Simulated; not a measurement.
I:

```xyz
1
Lattice="-1.6175 1.6175 4.2648 1.6175 -1.6175 4.2648 1.6175 1.6175 -4.2648" Properties=species:S:1:pos:R:3 pbc="T T T"
I     0.0000    0.0000    0.0000
```

```yaml
Program: an electronic-structure code
Task: relaxation of cell and atoms
Functional: PBE
Dispersion: D3(BJ)
Potentials_or_basis: built-in PAW
Cutoff: "420 eV (not typed: the program's choice for these potentials)"
k_mesh: 11 × 11 × 11
Occupations: fermi-dirac, width 0.05 eV
Spin: no spin polarisation
```

At the start: volume 44.63 Å³/atom.

Problem. Where does the relaxation end?

Solution. It ends after 6 steps and the volume is 37.53 Å³/atom (-15.9 %); space group I4/mmm (No. 139, to 0.05 Å).

Step by step:
| step | energy change (eV) | largest force (eV/Å) | volume (Å³) |
| --- | --- | --- | --- |
| 1 | 0.0000 | 0.0000 | 44.63 |
| 2 | -0.0113 | 0.0000 | 42.75 |
| 3 | -0.0264 | 0.0000 | 40.25 |
| 4 | -0.0362 | 0.0000 | 38.16 |
| 5 | -0.0373 | 0.0000 | 37.53 |
| 6 | -0.0368 | 0.0000 | 37.53 |

Final structure:
```xyz
1
Lattice="-1.6002 1.6002 3.6640 1.6002 -1.6002 3.6640 1.6002 1.6002 -3.6640" Properties=species:S:1:pos:R:3 pbc="T T T"
I     0.0000    0.0000    0.0000
```

Caveat: the volume moved by over 15 %; the plane-wave basis is chosen anew once the cell has moved, so the energies of steps on either side of that aren't comparable; an odd number of electrons without spin polarisation forces a metal; a magnetic or distorted state may lie lower; pairwise dispersion overbinds metals, which lowers pressure and volume.

Time and hardware: the PBE+D3(BJ) cell relaxation behind this took 15 s of wall time on 2 threads of Arm Neoverse V1, with a peak memory of 0.37 GiB. The command was `dft run input.yaml --threads 2 --pin off --max-ram 5632MiB --backend cpu --events-out ev --progress --plain --runs-dir out`. The host was shared, so the time is rough. The program was a development build.
